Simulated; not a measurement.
BaAlGeH (P3m1) from a database structure, relaxed with r2SCAN. The symmetry is P3m1 (No. 156, trigonal); a = 4.346 Å, c = 5.260 Å in the conventional setting, 21.52 Å³ an atom. Ba is surrounded by 3 H at 2.61 Å and 6 Ge at 3.46–3.82 Å; Al is surrounded by 1 H at 1.72 Å and 3 Ge at 2.55 Å; Ge is surrounded by 3 Al at 2.55 Å and 6 Ba at 3.46–3.82 Å; H is surrounded by 1 Al at 1.72 Å and 3 Ba at 2.61 Å.

The axes x, y and z are those of this cell:
```
Ba Al Ge H
1.0
     4.34649    0.00000    0.00000
    -2.17324    3.76417    0.00000
     0.00000    0.00000    5.26033
Ba Al Ge H
1 1 1 1
Direct
  0.33333 0.66667 0.10176
  0.00000 0.00000 0.64148
  0.66667 0.33333 0.55428
  0.00000 0.00000 0.96848
```

Unstrained: r2SCAN gives an indirect gap of 1.017 eV, from k = (-0.034, 0.016, -1/2) to k = (0, 0.453, -0.146); the least direct gap is 1.427 eV at k = (0, 0.417, -1/6). HSE06 gives an indirect gap of 1.207 eV, from k = (-0.034, 0.016, -1/2) to k = (0, 0.453, -0.146); the least direct gap is 1.645 eV at k = (0, 0.417, -1/6). Meshes: r2SCAN 12×12×6, HSE06 6×6×4. Strains are changes of length per length. After each strain the atoms were relaxed again with r2SCAN within the symmetry that the strain leaves, so tilts or polar shifts that break it weren't tested; points keep the names that they have in the unstrained zone. Spin-unpolarised throughout; all numbers are computed.

Q: Apply isotropic -0.42 % on every length. How far does the gap move, against the unstrained cell?

A: r2SCAN: the gap goes from 1.017 to 1.027 eV (+0.010 eV); the edges go from (-0.034, 0.016, -1/2) → (0, 0.453, -0.146) to (-0.031, 0.016, -1/2) → (0, 0.453, -0.148). HSE06: the gap goes from 1.207 to 1.216 eV (+0.009 eV); the edges go from (-0.034, 0.016, -1/2) → (0, 0.453, -0.146) to (-0.031, 0.016, -1/2) → (0, 0.453, -0.148). The r2SCAN energy rises by 0.6 meV an atom.

Q: Apply epitaxial -2.56 % in the xy plane, free normal strain +1.68 %. How far does the gap move, against the unstrained cell?

A: r2SCAN: the gap goes from 1.017 to 0.952 eV (-0.065 eV); the edges go from (-0.034, 0.016, -1/2) → (0, 0.453, -0.146) to A → (0, 0.451, -0.146). The r2SCAN energy rises by 12.8 meV an atom.

Spin-orbit coupling is left out.

Where an edge lies off the special points, it is a point of the mesh or the k point where a search put PBE's edge or least direct gap, reused for the other functionals, whose own edges may lie a little apart.

Coordinates of k points refer to the reciprocal vectors of the primitive cell of the runs.

The meshes of the hybrids are coarse, so their gaps aren't converged to the digits shown.

Cost: 9 timed runs behind this (inputs of 4 atoms) needed 16 s to 2.9 min of wall time each (median 25 s), on 2 to 4 threads of Arm Neoverse N1 or Arm Neoverse V1. Among them: PBE band structure, 16 s on 2 threads; PBE relaxation, 17 s on 2 threads; r2SCAN single point (3 runs), 21 to 25 s each on 2 to 4 threads; r2SCAN relaxation, 30 s on 2 threads; HSE06 single point (2 runs), 2.5 to 2.9 min each on 2 to 4 threads. Launch command of the longest: `dft run input.yaml --threads 2 --pin off --max-ram 2211MiB --backend cpu --events-out ev --progress --plain --runs-dir out`. Each time covers all that its run computed. The hosts were shared, and the program was a development build.
